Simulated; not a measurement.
# MnAu (P4/mmm): further runs

Runs on MnAu. Level: PBEsol. Tasks: single point.

Program: an electronic-structure code. These are calculated values, not measurements. Logs are shortened: lines on timing, memory, paths and dates and some standing lists are left out, and cuts for length are marked.

### Step 1. The structure

Symmetry: P4/mmm, No. 123, tetragonal system. The conventional cell has a = 3.189 Å, b = 3.189 Å, c = 3.310 Å, α = 90.00°, β = 90.00°, γ = 90.00°. Au (site symmetry 4/mmm) is surrounded by 8 Mn at 2.80 Å and 4 Au at 3.19 Å. Mn (site symmetry 4/mmm) has 8 Au at 2.80 Å and 4 Mn at 3.19 Å as nearest neighbours.

The cell comes from a database or a generator and needn't be the stable form of this composition.

### Step 2. Single point, PBEsol, collinear spin, ferromagnetic start, 15.82 Å³/atom (volume scaled by 0.94)

Input file input.yaml:

```yaml
crystal:
  lattice:
    - [3.1236307145, 0.0, 0.0]
    - [0.0, 3.1236307145, 0.0]
    - [0.0, 0.0, 3.2422958166]
  atoms:
    - { symbol: Au, position: [0.0, 0.0, 0.0] }
    - { symbol: Mn, position: [0.5, 0.5, 0.5], spin: 4.0 }
kpoints:
  mp_grid: { grid: [8, 8, 8] }
scf:
  occupations: { method: fermi_dirac, width: 0.05 }
hamiltonian:
  xc: pbesol
  pseudopotentials: { kind: all_electron, lapw: { basis_error: 0.0005 } }
magnetization:
  spin_polarized: true
output:
  forces: true
  stress: true
  eigenvalues: true
```

Potentials or basis: all-electron LAPW, scalar-relativistic.

Command:

```bash
$ dft run input.yaml --threads 2 --pin off --max-ram 6144MiB --backend cpu --events-out ev --progress --plain --runs-dir out
```

Log:

```text
Warning: RAYON_NUM_THREADS=2 ignored (pool sized by the plan → 2); use --threads N
LAPW: plane waves up to 8.571 Å⁻¹, error target 5.0e-4 eV per atom; small_component_spin mean_spin; Mn in spheres of 1.328 Å, 15 of its electrons in bands, Dirac shells []; Au in spheres of 1.411 Å, 43 of its electrons in bands, Dirac shells [] (how accurate: hamiltonian.pseudopotentials.lapw.basis_error, Limitations)
Engine: dft, aarch64-unknown-linux-gnu
Pseudopotentials: kind: all_electron
Pseudopotential: Au, LAPW, valence charge 43, lapw/all_electron/scalar/gaussian/Au, Koelling and Harmon's equation, gaussian nucleus
Pseudopotential: Mn, LAPW, valence charge 15, lapw/all_electron/scalar/gaussian/Mn, Koelling and Harmon's equation, gaussian nucleus
Functional definition: PBEsol
  exchange = pbesol_x
  correlation = pbesol_c
Crystal: 2 atoms, lattice volume = 31.635 Å³
Basis set: ecut = 279.91252230800956 eV, 341 PW (Γ), exchange–correlation at level 2
Bands: 38, of which v1, the nominal top of the filled ones, is band 29 counted from 1 (28 counted from 0)
Symmetry: 16 space group operations
Space group: P4/mmm (ITA 123), of the structure as read, at distance tolerance 3.2e-5 Å
Magnetic group: BNS 123.339 (UNI 999), of the structure as read, at distance tolerance 3.2e-5 Å
k-points: 75 of 512
Non-local potential: Au, projectors of the file, none
Non-local potential: Mn, projectors of the file, none
Initial density: superposition of atomic densities (chi_scale 0.1, normalization cell, long waves kept (reshape's long-wave potential 0.00 eV rms))
Starting moments: Σ|m| = 4 μB on 1 of 2 sites
Initial wavefunctions: plane waves of lowest kinetic energy (no species holds an atomic orbital)
Functional: x = pbesol(κ = 0.804, μ = 0.12345679012345678), c = pbesol(β = 0.046)
iter 1 solved again at ethr=2.62e-3 eV; its pass at ethr=1.00e-1 eV (dr2=1.52e0 eV) is discarded
SCF iter   1: F=—  HF=-548581.634379 eV  |F-HF|=—  |Δ(HF+E_count)|=         —  Δρ=3.12e-2 (↑2.36e-2 ↓3.12e-2)  dr2=1.52e0  dr2_m=5.65e-3  M=3.883 μB ∫|m|=3.943 μB  β_m=0.30  ethr=2.62e-3  ⟨swp⟩=2.0  Hψ=36176  notcnv=0
Mixer restart at iter 1: flushing history
preconditioner: auto → Kerker (q_TF=auto, 3.018 Å⁻¹)  [metal: Δε(μ)=0.032 eV  Ē_g=11.536 eV  σ=0.050 eV  W_gap=0.15  n_scr=18 (ndim 8)  ℏωp=28.0 eV  f_vac=0.000  D(μ)=1.72/eV (n_scr^D=18)]
spin=Collinear: Kerker preconditioning applied to the charge; magnetization (m = ρ↑ − ρ↓) channel mixes plain (no charge-response kernel on spin).
iter 2 solved again at ethr=6.36e-5 eV; its pass at ethr=2.62e-3 eV (dr2=3.69e-2 eV) is discarded
SCF iter   2: F=—  HF=-548580.628481 eV  |F-HF|=—  |Δ(HF+E_count)|=    1.01e0  Δρ=7.57e-3 (↑5.23e-3 ↓7.57e-3)  dr2=3.69e-2  dr2_m=2.75e-3  M=3.958 μB ∫|m|=4.060 μB  β_m=0.30  ethr=6.36e-5  ⟨swp⟩=2.0  Hψ=28332  notcnv=0
SCF iter   3: F=—  HF=-548580.578766 eV  |F-HF|=—  |Δ(HF+E_count)|=         —  Δρ=5.97e-3 (↑5.32e-3 ↓5.97e-3)  dr2=4.26e-2  dr2_m=1.84e-3  M=3.962 μB ∫|m|=4.073 μB  β_m=0.45  ethr=6.36e-5  ⟨swp⟩=2.0  Hψ=16081  notcnv=0
the basis was enlarged: its passes take 1.5 MiB over the memory plan, 2 of 2 planned eigensolver slots
SCF iter   4: F=—  HF=-548580.569384 eV  |F-HF|=—  |Δ(HF+E_count)|=   9.38e-3  Δρ=3.79e-3 (↑3.04e-3 ↓3.79e-3)  dr2=1.68e-2  dr2_m=3.65e-4  M=3.954 μB ∫|m|=4.081 μB  β_m=0.48  ethr=6.36e-5  ⟨swp⟩=2.0  Hψ=15563  notcnv=0
SCF iter   5: F=—  HF=-548580.562970 eV  |F-HF|=—  |Δ(HF+E_count)|=   6.41e-3  Δρ=1.63e-3 (↑1.53e-3 ↓1.63e-3)  dr2=4.93e-3  dr2_m=3.25e-5  M=3.957 μB ∫|m|=4.097 μB  β_m=0.54  ethr=2.89e-5  ⟨swp⟩=2.0  Hψ=15837  notcnv=0
SCF iter   6: F=—  HF=-548580.562876 eV  |F-HF|=—  |Δ(HF+E_count)|=   9.36e-5  Δρ=9.46e-4 (↑8.82e-4 ↓9.46e-4)  dr2=1.91e-3  dr2_m=1.69e-6  M=3.955 μB ∫|m|=4.101 μB  β_m=0.77  ethr=8.51e-6  ⟨swp⟩=2.0  Hψ=15876  notcnv=0
SCF iter   7: F=—  HF=-548580.562895 eV  |F-HF|=—  |Δ(HF+E_count)|=   1.94e-5  Δρ=2.60e-4 (↑2.39e-4 ↓2.60e-4)  dr2=1.62e-4  dr2_m=6.01e-7  M=3.956 μB ∫|m|=4.104 μB  β_m=0.88  ethr=3.30e-6  ⟨swp⟩=2.0  Hψ=15833  notcnv=0
SCF iter   8: F=—  HF=-548580.562860 eV  |F-HF|=—  |Δ(HF+E_count)|=   3.53e-5  Δρ=6.13e-5 (↑4.49e-5 ↓6.13e-5)  dr2=2.70e-6  dr2_m=5.50e-8  M=3.957 μB ∫|m|=4.104 μB  β_m=0.94  ethr=2.79e-7  ⟨swp⟩=2.0  Hψ=15976  notcnv=0
SCF iter   9: F=—  HF=-548580.562860 eV  |F-HF|=—  |Δ(HF+E_count)|=   2.01e-7  Δρ=1.82e-5 (↑1.82e-5 ↓1.78e-5)  dr2=3.95e-7  dr2_m=5.32e-10  M=3.957 μB ∫|m|=4.104 μB  β_m=0.97  ethr=4.66e-9  ⟨swp⟩=2.4  Hψ=16096  notcnv=0
SCF iter  10: F=-548580.562860 eV  HF=-548580.562860 eV  |F-HF|=4.95e-8  |Δ(HF+E_count)|=   4.05e-8  Δρ=5.35e-6 (↑5.35e-6 ↓4.93e-6)  dr2=3.46e-8  dr2_m=2.69e-10  M=3.957 μB ∫|m|=4.104 μB  ethr=6.82e-10  ⟨swp⟩=2.1  Hψ=15987  notcnv=0
SCF 1 converged in 10 iterations: F = -548580.562860 eV  dr2 = 3.46e-8
SCF converged after 10 iterations
Magnetization: 3.9573 μB (30.9786 up, 27.0214 down)
Absolute magnetization: 4.1043 μB (∫|ρ↑−ρ↓|)
Spin contamination: 0.1237 ħ² per cell (⟨S²⟩ above its minimum at these occupations)
Per-site moments (μB) at R_I (Å): [(0.06833160896576373, 1.4113937607045302), (3.840796422993492, 1.3284337406454374)]
Free energy (F): -548580.562860 eV
Harris-Foulkes:  -548580.562860 eV  (|F-HF|=4.95e-8)
Internal energy: -548580.553350 eV  (E = F + TS)
E sigma→0 (E₀):  -548580.558105 eV
Entropy (-TS):   -0.009510 eV (-4.755 meV/atom)
Fermi energy:    20.808544 eV
--- Per-component energies (eV) ---
  E_band       = -4211.534583
  E_kinetic    = 621197.494440
  E_xc         = -11165.278122
  E_electrostatic = -1158612.769668  (all electrons and nuclei)
  E_smearing   = -0.009510  (= −TS)
  E_closure    = 0.000000  (closes the sum)
  E_atoms      = -548566.716174  (free atoms, spherical and without spin; not in F)
  Σ components = -548580.562860   (vs F -548580.562860, Δ=0.00e0)
  Basis errors (estimates in eV, not in F): energy 1.4e-4 per atom: plane waves 1.2e-4 (6.0e-5 summed), levels above the bands 3.6e-123, relativity 1.1e-8, radial functions 2.8e-5, core shells 2.8e-8; eigenvalues (radial functions only) 8.4e-7; not estimated: angular momenta, meshes, grids; target (lapw.basis_error) 5.0e-4; muffin-tin radii Mn 1.328 Å, Au 1.411 Å
--- Forces (eV/Å), atoms counted from 1 ---
  atom   1  Au     0.00000000     0.00000000     0.00000000
  atom   2  Mn    -0.00000000     0.00000000     0.00000000
  max |Σ_I F_I| component: 1.97e-30 eV/Å
--- Stress (GPa, compression-positive) ---
       -1.131248       0.000000       0.000000
        0.000000      -1.131248       0.000000
        0.000000       0.000000      -1.978865
  P = ⅓ Tr σ = -1.4138 GPa (-14.138 kbar)
--- Band table (eV; the first three rows and the last of 150) ---
  k-point 0 ↑: bands = ["-302.4716", "-302.4716", "-302.4666", "-302.4478", "-302.4452", "-85.3909", "-60.2509", "-58.4456", "-58.4300", "-58.4283", "-58.4283", "-58.4167", "-58.4140", "-58.4140", "-36.7606", "-36.7450", "-36.7450", "-29.1213", "-29.0997", "-29.0997", "11.1561", "14.2201", "14.2212", "16.2675", "16.2675", "16.4676", "18.3710", "18.5508", "19.3982", "19.4437", "19.4437", "26.3193", "27.4508", "27.4508", "32.6831", "34.3797", "34.7455", "37.9869"]
  k-point 1 ↑: bands = ["-302.4716", "-302.4716", "-302.4666", "-302.4478", "-302.4452", "-85.3908", "-60.2507", "-58.4456", "-58.4300", "-58.4283", "-58.4283", "-58.4167", "-58.4140", "-58.4140", "-36.7645", "-36.7446", "-36.7446", "-29.1248", "-29.0997", "-29.0997", "11.4199", "14.3135", "14.3598", "16.2461", "16.2461", "16.5306", "18.2473", "18.5750", "19.2230", "19.2230", "19.3177", "24.8493", "28.0143", "28.0143", "33.8056", "34.4831", "34.9886", "37.9734"]
  k-point 2 ↑: bands = ["-302.4716", "-302.4716", "-302.4666", "-302.4478", "-302.4452", "-85.3906", "-60.2503", "-58.4456", "-58.4300", "-58.4283", "-58.4283", "-58.4167", "-58.4140", "-58.4140", "-36.7738", "-36.7437", "-36.7437", "-29.1334", "-29.0997", "-29.0997", "12.1553", "14.5640", "14.7300", "16.1969", "16.1969", "16.6997", "17.9205", "18.6157", "18.7559", "18.7559", "19.1067", "22.3390", "29.4940", "29.4940", "33.8891", "33.9428", "37.9105", "37.9493"]
  k-point 74 ↓: bands = ["-302.4584", "-302.4584", "-302.4532", "-302.4367", "-302.4344", "-85.3043", "-58.4250", "-58.4117", "-58.4097", "-58.4097", "-58.3997", "-58.3974", "-58.3974", "-56.1879", "-36.6876", "-36.6876", "-36.6812", "-25.1558", "-25.1558", "-25.1497", "14.8135", "14.9270", "14.9270", "17.7337", "17.9158", "19.3287", "19.4056", "19.4056", "22.9448", "23.0469", "24.1869", "27.7668", "27.7668", "28.0297", "28.1229", "28.6515", "28.6515", "28.9865"]
```

It took 31 s on 2 threads of Arm Neoverse V2, shared host; peak memory 0.7 GiB.

Results:

```yaml
Free_energy: -548580.5629 eV
Pressure: -1.4 GPa
Band_gap_on_the_k_mesh: none (metal or under the smearing width)
Net_moment: 3.96 μB per cell
Absolute_moment: 4.10 μB per cell
Site_moments: Au +0.07; Mn +3.84 μB
```

### Step 3. Single point, PBEsol, collinear spin, ferromagnetic start, 16.15 Å³/atom (volume scaled by 0.96)

input.yaml: that of step 2 with these lines changed.

```diff
@@ -2,5 +2,5 @@
   lattice:
-    - [3.1236307145, 0.0, 0.0]
-    - [0.0, 3.1236307145, 0.0]
-    - [0.0, 0.0, 3.2422958166]
+    - [3.1456288387, 0.0, 0.0]
+    - [0.0, 3.1456288387, 0.0]
+    - [0.0, 0.0, 3.265129638]
   atoms:
```

Potentials or basis: all-electron LAPW, scalar-relativistic.

Command:

```bash
$ dft run input.yaml --threads 2 --pin off --max-ram 6144MiB --backend cpu --events-out ev --progress --plain --runs-dir out
```

It took 33 s on 2 threads of Arm Neoverse V2, shared host; peak memory 0.7 GiB.

It converged, with:

```yaml
Free_energy: -548580.5516 eV
Pressure: -3.9 GPa
Band_gap_on_the_k_mesh: none (metal or under the smearing width)
Net_moment: 4.01 μB per cell
Absolute_moment: 4.15 μB per cell
Site_moments: Au +0.07; Mn +3.89 μB
```

### Step 4. Single point, PBEsol, collinear spin, ferromagnetic start, 16.49 Å³/atom (volume scaled by 0.98)

input.yaml: that of step 3 with these lines changed.

```diff
@@ -2,5 +2,5 @@
   lattice:
-    - [3.1456288387, 0.0, 0.0]
-    - [0.0, 3.1456288387, 0.0]
-    - [0.0, 0.0, 3.265129638]
+    - [3.1673235162, 0.0, 0.0]
+    - [0.0, 3.1673235162, 0.0]
+    - [0.0, 0.0, 3.287648485]
   atoms:
```

Command:

```bash
$ dft run input.yaml --threads 2 --pin off --max-ram 6144MiB --backend cpu --events-out ev --progress --plain --runs-dir out
```

Wall time 33 s (2 threads of Arm Neoverse V2, shared host); peak memory 0.69 GiB.

Results (log left out):

| Quantity | Value |
| --- | --- |
| Free energy | -548580.5309 eV |
| Pressure | -6.0 GPa |
| Band gap on the k mesh | none (metal or under the smearing width) |
| Net moment | 4.06 μB per cell |
| Absolute moment | 4.21 μB per cell |
| Site moments | Au +0.07; Mn +3.94 μB |

### Step 5. Single point, PBEsol, collinear spin, ferromagnetic start, 16.83 Å³/atom

input.yaml: that of step 4 with these lines changed.

```diff
@@ -2,5 +2,5 @@
   lattice:
-    - [3.1673235162, 0.0, 0.0]
-    - [0.0, 3.1673235162, 0.0]
-    - [0.0, 0.0, 3.287648485]
+    - [3.188725, 0.0, 0.0]
+    - [0.0, 3.188725, 0.0]
+    - [0.0, 0.0, 3.309863]
   atoms:
```

Command:

```bash
$ dft run input.yaml --threads 2 --pin off --max-ram 6144MiB --backend cpu --events-out ev --progress --plain --runs-dir out
```

Run time: 33 s. Hardware: 2 threads of Arm Neoverse V2, shared host; peak memory 0.69 GiB.

The run converged. Its results:

```
Free energy            : -548580.5019 eV
Pressure               : -7.8 GPa
Band gap on the k mesh : none (metal or under the smearing width)
Net moment             : 4.11 μB per cell
Absolute moment        : 4.26 μB per cell
Site moments           : Au +0.07; Mn +3.99 μB
```

### Step 6. Single point, PBEsol, collinear spin, ferromagnetic start, 17.16 Å³/atom (volume scaled by 1.02)

input.yaml: that of step 5 with these lines changed.

```diff
@@ -2,5 +2,5 @@
   lattice:
-    - [3.188725, 0.0, 0.0]
-    - [0.0, 3.188725, 0.0]
-    - [0.0, 0.0, 3.309863]
+    - [3.2098429995, 0.0, 0.0]
+    - [0.0, 3.2098429995, 0.0]
+    - [0.0, 0.0, 3.3317832613]
   atoms:
```

Potentials or basis: all-electron LAPW, scalar-relativistic.

Command:

```bash
$ dft run input.yaml --threads 2 --pin off --max-ram 6144MiB --backend cpu --events-out ev --progress --plain --runs-dir out
```

Wall time 32 s (2 threads of Arm Neoverse V2, shared host); peak memory 0.69 GiB.

It converged, with:

* Free energy: -548580.4655 eV
* Pressure: -9.5 GPa
* Band gap on the k mesh: none (metal or under the smearing width)
* Net moment: 4.16 μB per cell
* Absolute moment: 4.30 μB per cell
* Site moments: Au +0.07; Mn +4.04 μB

### Step 7. Single point, PBEsol, collinear spin, ferromagnetic start, 17.50 Å³/atom (volume scaled by 1.04)

input.yaml: that of step 6 with these lines changed.

```diff
@@ -2,5 +2,5 @@
   lattice:
-    - [3.2098429995, 0.0, 0.0]
-    - [0.0, 3.2098429995, 0.0]
-    - [0.0, 0.0, 3.3317832613]
+    - [3.2306867199, 0.0, 0.0]
+    - [0.0, 3.2306867199, 0.0]
+    - [0.0, 0.0, 3.3534188238]
   atoms:
```

Command:

```bash
$ dft run input.yaml --threads 2 --pin off --max-ram 6144MiB --backend cpu --events-out ev --progress --plain --runs-dir out
```

Run time: 32 s. Hardware: 2 threads of Arm Neoverse V2, shared host; peak memory 0.7 GiB.

Results (log left out):

- Free energy: -548580.4226 eV
- Pressure: -11.0 GPa
- Band gap on the k mesh: none (metal or under the smearing width)
- Net moment: 4.20 μB per cell
- Absolute moment: 4.34 μB per cell
- Site moments: Au +0.07; Mn +4.08 μB

### Step 8. Single point, PBEsol, collinear spin, ferromagnetic start, 17.84 Å³/atom (volume scaled by 1.06)

input.yaml: that of step 7 with these lines changed.

```diff
@@ -2,5 +2,5 @@
   lattice:
-    - [3.2306867199, 0.0, 0.0]
-    - [0.0, 3.2306867199, 0.0]
-    - [0.0, 0.0, 3.3534188238]
+    - [3.2512648972, 0.0, 0.0]
+    - [0.0, 3.2512648972, 0.0]
+    - [0.0, 0.0, 3.3747787553]
   atoms:
```

Command:

```bash
$ dft run input.yaml --threads 2 --pin off --max-ram 6144MiB --backend cpu --events-out ev --progress --plain --runs-dir out
```

Run time: 32 s. Hardware: 2 threads of Arm Neoverse V2, shared host; peak memory 0.69 GiB.

Results (log left out):

- Free energy: -548580.3736 eV
- Pressure: -12.3 GPa
- Band gap on the k mesh: none (metal or under the smearing width)
- Net moment: 4.24 μB per cell
- Absolute moment: 4.37 μB per cell
- Site moments: Au +0.06; Mn +4.11 μB
